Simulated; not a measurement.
# TlI (Pm-3m): band structure with RPBE+D3(BJ)

Aim: the band structure of TlI with RPBE+D3(BJ).

Everything below comes from runs of the program. Logs are shortened: lines on timing, memory, paths and dates and some standing lists are left out, and cuts for length are marked.

## Step 1: The crystal as given

It takes space group Pm-3m (No. 221, cubic). The conventional cell has a = 4.198 Å, b = 4.198 Å, c = 4.198 Å, α = 90.00°, β = 90.00°, γ = 90.00°. Tl (site symmetry m-3m) is surrounded by 8 I at 3.64 Å. I (site symmetry m-3m) is surrounded by 8 Tl at 3.64 Å.

## Step 2: Band structure, RPBE+D3(BJ)

Input file input.yaml:

```yaml
crystal:
  lattice:
    - [4.198, 0.0, 0.0]
    - [0.0, 4.198, 0.0]
    - [0.0, 0.0, 4.198]
  atoms:
    - { symbol: Tl, position: [0.0, 0.0, 0.0] }
    - { symbol: I, position: [0.5, 0.5, 0.5] }
hamiltonian:
  xc: rpbe
  pseudopotentials: { kind: paw }
  dispersion: d3bj
kpoints:
  mp_grid: { grid: [6, 6, 6] }
  band_path:
    path:
      - [[0.0, 0.0, 0.0], [0.0, 0.5, 0.0], [0.5, 0.5, 0.0], [0.0, 0.0, 0.0], [0.5, 0.5, 0.5], [0.0, 0.5, 0.0]]
      - [[0.5, 0.5, 0.0], [0.5, 0.5, 0.5]]
    npoints: 14
scf:
  occupations: { method: gaussian, width: 0.1 }
  n_extra_bands: 6
output:
  forces: true
  stress: true
  eigenvalues: true
  fatbands: false
```

Potentials or basis: built-in PAW.

Started as:

```console
$ dft run input.yaml --threads 2 --pin off --max-ram 5632MiB --backend cpu --events-out ev --progress --plain --runs-dir out
```

Log:

```text
Warning: RAYON_NUM_THREADS=2 ignored (pool sized by the plan → 2); use --threads N
scf.n_extra_bands = 6 over 15 filled bands (N_el = 30.0): the run solves 21 bands
Engine: dft, x86_64-unknown-linux-gnu
Pseudopotentials: kind: paw
Pseudopotential: Tl, paw, valence charge 13, recommended cutoff 420 eV (normal), Tl.paw
Pseudopotential: I, paw, valence charge 17, recommended cutoff 420 eV (normal), I.paw
Functional definition: RPBE
  parameter kappa = 0.804
  parameter beta = 0.06672455060314922
  exchange = rpbe_x(kappa = kappa, mu = beta*pi^2/3)
  correlation = pbe_c(beta = beta)
Crystal: 2 atoms, lattice volume = 73.982 Å³
Basis set: ecut = 420 eV, 1419 PW (Γ), exchange–correlation on 60×60×60 points (8 copies of the dense FFT grid, shifted against one another)
Bands: 21, of which v1, the nominal top of the filled ones, is band 15 counted from 1 (14 counted from 0)
Symmetry: 48 space group operations
Space group: Pm-3m (ITA 221), of the structure as read, at distance tolerance 4.2e-5 Å
k-points: 20 of 216
Non-local potential: Tl, projectors of the file, l = 0: 2, l = 1: 2, l = 2: 2, l = 3: 1
Non-local potential: I, projectors of the file, l = 0: 2, l = 1: 2, l = 2: 2, l = 3: 2
PAW form: soft (Blöchl's): semilocal exchange-correlation on the pseudo side does not see the compensation charge
PAW frozen core: Tl, regenerated for the run's functional, and the local potential with it (the file was generated under x = pbe(κ = 0.804, μ = 0.2195149727645171), c = pbe(β = 0.06672455060314922))
PAW frozen core: I, regenerated for the run's functional, and the local potential with it (the file was generated under x = pbe(κ = 0.804, μ = 0.2195149727645171), c = pbe(β = 0.06672455060314922))
PAW one-centre angular grid: Tl, 590 points (default); XC on 64 Gauss nodes
PAW one-centre angular grid: I, 590 points (default); XC on 64 Gauss nodes
Initial density: superposition of atomic densities (neutral atoms: chi_scale 0, normalization atom), corrected by the library's trained network
Initial wavefunctions: pseudopotential atomic-orbital guess
Functional: x = rpbe, c = pbe(β = 0.06672455060314922)
SCF iter   1: F=—  HF=-18985.084519 eV  |F-HF|=—  |Δ(HF+E_count)|=         —  Δρ=2.19e-3  dr2=4.75e-3  ethr=1.77e-3  ⟨swp⟩=7.0  Hψ=2319  notcnv=0
preconditioner: auto → Resta (q_TF=auto, 2.347 Å⁻¹)  ε∞=2.9  [insulator: Δε(μ)=1.749 eV  Ē_g=13.887 eV  σ=0.100 eV  W_gap=1.00  n_scr=18 (ndim 8)  ℏωp=19.3 eV  f_vac=0.000  D(μ)=0.00/eV (n_scr^D=0)  ε∞_Penn≈2.9]
SCF iter   2: F=—  HF=-18985.082655 eV  |F-HF|=—  |Δ(HF+E_count)|=   1.86e-3  Δρ=7.78e-4  dr2=5.68e-4  ethr=1.58e-5  ⟨swp⟩=2.0  Hψ=831  notcnv=0  defer=1
SCF iter   3: F=—  HF=-18985.082775 eV  |F-HF|=—  |Δ(HF+E_count)|=   1.19e-4  Δρ=3.57e-4  dr2=1.08e-4  ethr=1.89e-6  ⟨swp⟩=2.5  Hψ=692  notcnv=0  defer=1
SCF iter   4: F=—  HF=-18985.082855 eV  |F-HF|=—  |Δ(HF+E_count)|=   8.03e-5  Δρ=8.04e-5  dr2=4.56e-6  ethr=3.60e-7  ⟨swp⟩=2.0  Hψ=586  notcnv=0  defer=1
SCF iter   5: F=—  HF=-18985.082872 eV  |F-HF|=—  |Δ(HF+E_count)|=   1.74e-5  Δρ=1.97e-5  dr2=2.81e-7  ethr=1.52e-8  ⟨swp⟩=2.0  Hψ=578  notcnv=0  defer=1
SCF iter   6: F=-18985.082873 eV  HF=-18985.082873 eV  |F-HF|=6.08e-8  |Δ(HF+E_count)|=   1.17e-6  Δρ=5.09e-6  dr2=1.28e-8  ethr=3.33e-10  ⟨swp⟩=9.7  Hψ=2186  notcnv=0
WARN: dispersion: an atom stands within reach of a switch of its C6 between two reference coordination numbers of its element: through that C6 alone, e_disp changes by 0.025 eV or more while the distances to its neighbours run over a stretch of 0.05 Å that contains this geometry (sites counted from 0 in the run's list of atoms or, in a supercell that it derives, in that cell's: here a list of 2) — site 0 (Tl): coordination number 3.168 (about 2.73 to 3.61 with every neighbour 0.05 Å farther or nearer), switch near 2.436 between the references 2.942 (weight 1.00) and 1.930 (weight 0.00), e_disp changing by some 0.03 eV. This is how the published method behaves, and the energy and the forces stay consistent. Where you compare this geometry's total energy with another's, compare their components.e_disp too, and, where the geometries are yours to choose, keep both on one side of the switch, which a site's coordination number tells: a relaxation that ends in reach of it can search the other side under relax.adjacent_minimum: search, except where no move that the cell, the constraints and the symmetry allow carries the atom there
SCF 1 converged in 6 iterations: F = -18985.082873 eV  dr2 = 1.28e-8
NSCF: frozen V_eff on 86 k-points
SCF converged after 6 iterations
Free energy (F): -18985.082873 eV
Harris-Foulkes:  -18985.082873 eV  (|F-HF|=6.08e-8)
Internal energy: -18985.082873 eV  (E = F + TS)
E sigma→0 (E₀):  -18985.082873 eV
Fermi energy:    7.225026 eV
--- Per-component energies (eV) ---
  E_band       = -388.602000
  E_kinetic    = 520.680387
  E_local      = -2881.225561  (includes V_loc(G=0)·N_el)
  E_nonlocal   = 225.836187
  E_hartree    = 1350.776492
  E_xc         = -360.247380
  E_vxc        = -270.850617  (∫ρ·V_xc dr)
  E_paw        = -15001.673787  (= ΣΔE_a)
  E_vpaw       = -684.596454  (= ΣTr[D̂ρ^β])
  E_aug_tail   = 0.000012  (compensation charges beyond the density's cutoff)
  E_ewald      = -2836.603149
  E_disp       = -2.663838  (pairwise vdW)
  E_core_change = 0.037764  (= ΣΔE_core)
  E_smearing   = -0.000000  (= −TS)
  E_closure    = 0.000000  (closes the sum)
  Σ components = -18985.082873   (vs F -18985.082873, Δ=0.00e0)
--- Forces (eV/Å), atoms counted from 1 ---
  atom   1  Tl    -0.00000000     0.00000000     0.00000000
  atom   2  I      0.00000000    -0.00000000     0.00000000
  max |Σ_I F_I| component: 6.31e-30 eV/Å
--- Stress (GPa, compression-positive) ---
       -7.842998       0.000000       0.000000
        0.000000      -7.842998       0.000000
        0.000000       0.000000      -7.842998
  P = ⅓ Tr σ = -7.8430 GPa (-78.430 kbar)
--- Band table (eV; the first three rows and the last of 20) ---
  k-point 0: bands = ["-37.3387", "-37.3387", "-37.3387", "-37.3385", "-37.3385", "-5.3913", "-4.0039", "-4.0039", "-3.8976", "-3.8976", "-3.8976", "1.9501", "5.3638", "5.3638", "5.3638", "12.2385", "12.2385", "12.9072", "12.9072", "12.9072", "16.5384"]
  k-point 1: bands = ["-37.3387", "-37.3387", "-37.3387", "-37.3385", "-37.3383", "-5.3104", "-4.0024", "-3.9832", "-3.9072", "-3.9072", "-3.8968", "1.6644", "5.4472", "5.4948", "5.4948", "11.1971", "12.3963", "12.4449", "12.4449", "13.6116", "17.7638"]
  k-point 2: bands = ["-37.3388", "-37.3388", "-37.3387", "-37.3385", "-37.3380", "-5.1345", "-3.9995", "-3.9424", "-3.9262", "-3.9262", "-3.8953", "1.0957", "5.7898", "5.7898", "5.8534", "9.3533", "11.5707", "11.5707", "12.8179", "16.0011", "16.1259"]
  k-point 19: bands = ["-37.3389", "-37.3389", "-37.3389", "-37.3375", "-37.3375", "-4.5986", "-3.9811", "-3.9811", "-3.9811", "-3.8622", "-3.8622", "2.9670", "4.5798", "4.5798", "4.5798", "8.0909", "8.0909", "8.0909", "19.2045", "19.2045", "19.2045"]
```

bands.tsv:

```text
# k_distance	band_0	band_1	band_2	band_3	band_4	band_5	band_6	band_7	band_8	band_9	band_10	band_11	band_12	band_13	band_14	band_15	band_16	band_17	band_18	band_19	band_20
# fermi_ev = 7.225026
[... 98 lines left out ...]
5.551011	-44.563965	-44.563953	-44.563953	-44.562525	-44.562498	-11.851080	-11.203321	-11.203321	-11.185388	-11.091936	-11.087324	-4.306979	-2.717405	-2.717405	-2.584821	1.005312	1.005312	1.014448	11.317181	11.792979	11.792979
5.604465	-44.563967	-44.563964	-44.563964	-44.562502	-44.562499	-11.830790	-11.205382	-11.205382	-11.200660	-11.088418	-11.087260	-4.270633	-2.663927	-2.663927	-2.630029	0.901434	0.901434	0.903416	11.784266	11.931183	11.931183
5.657919	-44.563967	-44.563967	-44.563967	-44.562499	-44.562499	-11.823667	-11.206078	-11.206078	-11.206078	-11.087236	-11.087236	-4.258051	-2.645224	-2.645224	-2.645224	0.865884	0.865884	0.865884	11.979500	11.979500	11.979500
```

Run time: 4.7 s. Hardware: 2 threads of Intel Xeon at 2.50GHz (Skylake/Cascade Lake), shared host; peak memory 0.37 GiB.

What came out:

* Free energy: -18985.0829 eV
* Pressure: -7.8 GPa
* Band gap on the k mesh: 1.74 eV, indirect (least direct gap 2.10 eV)
* Band gap along the path: 1.74 eV, indirect (least direct gap 2.10 eV)

Levels at the corners of the path, in eV from the valence-band top:
| point | band 11 | band 12 | band 13 | band 14 | band 15 | band 16 | band 17 | band 18 | band 19 | band 20 |
| --- | --- | --- | --- | --- | --- | --- | --- | --- | --- | --- |
| Γ | -10.25 | -4.40 | -0.99 | -0.99 | -0.99 | 5.89 | 5.89 | 6.56 | 6.56 | 6.56 |
| X | -10.25 | -5.54 | -0.39 | -0.39 | -0.07 | 2.04 | 4.80 | 4.80 | 6.79 | 9.03 |
| M | -10.08 | -4.12 | -2.78 | -2.78 | -0.24 | 4.86 | 4.86 | 6.12 | 6.99 | 8.65 |
| Γ | -10.25 | -4.40 | -0.99 | -0.99 | -0.99 | 5.89 | 5.89 | 6.56 | 6.56 | 6.56 |
| R | -10.21 | -3.38 | -1.77 | -1.77 | -1.77 | 1.74 | 1.74 | 1.74 | 12.85 | 12.85 |
| X | -10.25 | -5.54 | -0.39 | -0.39 | -0.07 | 2.04 | 4.80 | 4.80 | 6.79 | 9.03 |
| M | -10.08 | -4.12 | -2.78 | -2.78 | -0.24 | 4.86 | 4.86 | 6.12 | 6.99 | 8.65 |
| R | -10.21 | -3.38 | -1.77 | -1.77 | -1.77 | 1.74 | 1.74 | 1.74 | 12.85 | 12.85 |

Caveat: spin-orbit coupling is left out, which as a rule narrows the gap of such compounds by several tenths of an eV; the PAW data sets come from PBE, with cores solved anew for the run's functional, which leaves a small shift of forces and pressure.
